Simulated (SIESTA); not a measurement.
# DyAl under changes of volume

One of the cells (23.470 Å³/atom); the others are scaled copies at fixed shape and fractional positions:

```
CELL_PARAMETERS angstrom
3.60730 0.00000 0.00000
0.00000 3.60730 0.00000
0.00000 0.00000 3.60730
ATOMIC_POSITIONS crystal
Dy 0.50000 0.50000 0.50000
Al 0.00000 0.00000 0.00000
```

The cell comes from a database or a generator and needn't be the stable form of this composition.

```yaml
Program: SIESTA 5.4.2
Functional: PBE
Potentials_or_basis: PseudoDojo 0.4 standard with PseudoDojo 3+ lanthanides (4f in the core) (PBE files)
Basis: DZP (energy shift 0.003 Ry; two zetas on semicore shells)
Grid_cutoff: 800 Ry
Energy_shift: 0.003 Ry
k_mesh: 8 × 8 × 8
Occupations: fermi-dirac, width 0.05 eV
Spin: collinear spin, ferromagnetic start
Starting_moments: "[5.0, 0.0] μB"
```

| volume (Å³/atom) | energy over the lowest point (meV/atom) | pressure (GPa) |
| --- | --- | --- |
| 21.629 | 18.84 | 4.8 |
| 22.090 | 7.59 | 3.1 |
| 22.550 | 0.96 | 1.6 |
| 23.470 | 0.00 | -1.1 |
| 23.930 | 4.92 | -2.2 |
| 24.391 | ? | ? |

**Question.** What does the run at 24.391 Å³/atom give?

**Answer.** Energy over the lowest point 13.10 meV/atom; pressure -3.3 GPa.

Worked out: A Birch-Murnaghan fit of order 3 (a polynomial in V^(-2/3)) to the other rows has its minimum at 23.06 Å³/atom with B0 = V·E''(V) = 66 GPa and B' = 3.6. It gives 13.06 meV/atom at 24.391 Å³/atom, against the run's 13.10, and -dE/dV = -3.4 GPa, against -3.3.

Energies are extrapolated to zero smearing.

Caveats: the magnetic or orbital state may not be the lowest; short orbitals over semicore shells can move pressures by several GPa; the basis of atomic orbitals isn't converged, which shifts pressures, moduli and gaps.

Timing: 6 timed runs behind this (PBE single point; inputs of 2 atoms) needed 3.6 to 4.4 min of wall time each (median 4.2 min), on one thread of Arm Neoverse V2. Launch command of the longest: `siesta < DyAl.fdf > DyAl.out 2>&1`. The hosts were shared with other jobs.
